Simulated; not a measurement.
**Te₂Ru: do energies and stresses tell the same story?**

The calculation used DFT PBE, scalar-relativistic, plane waves, PAW.

Settings: cutoff 420 eV, Γ-centred mesh 6×6×6 on the computed 12-atom cell, Gaussian smearing of 0.10 eV; no spin polarisation.

Relaxed cell: Pa-3, a = 6.465 Å, b = 6.465 Å, c = 6.465 Å, α = 90.00°, β = 90.00°, γ = 90.00°, 12 atoms in the primitive cell. Whether it is the stable form of this composition wasn't checked.

Energies at zero smearing and pressures from the stress tensor, at volumes with shape and atoms relaxed:
```csv
V (Å³/atom),E − E(first) (meV/atom),P (GPa)
19.811,0.00,19.98
20.486,-70.29,13.56
21.162,-115.81,8.20
21.837,-140.66,3.73
22.513,-148.29,0.00
23.188,-141.57,-3.10
23.863,-122.89,-5.69
24.764,-82.83,-8.46
```

**Question.** Check P = −dE/dV between neighbouring volumes, and get the bulk modulus from the pressures alone.

**Answer.** With 1 eV/Å³ = 160.2 GPa:
```
middle V (Å³/atom)  −ΔE/ΔV (GPa) mean P (GPa)
            20.149        16.675        16.767
            20.824        10.798        10.878
            21.500         5.896         5.964
            22.175         1.809         1.864
            22.850        -1.594        -1.552
            23.526        -4.431        -4.394
            24.314        -7.127        -7.072
```

The two differ by 0.09 GPa at most. The mean of two end pressures misses the average over a step by about ΔV² P″/12, up to 0.10 GPa here; with that taken off 0.00 GPa remains. Around V = 22.513 Å³/atom, the two neighbours give B = −V ΔP/ΔV = 22.513 × 6.83 / 1.351 = 113.9 GPa, against B0 = 113.1 GPa from the Birch–Murnaghan fit of the energies.

Cost: 9 runs of about 24 core-minutes in all, on Arm Neoverse V1 (shared hosts).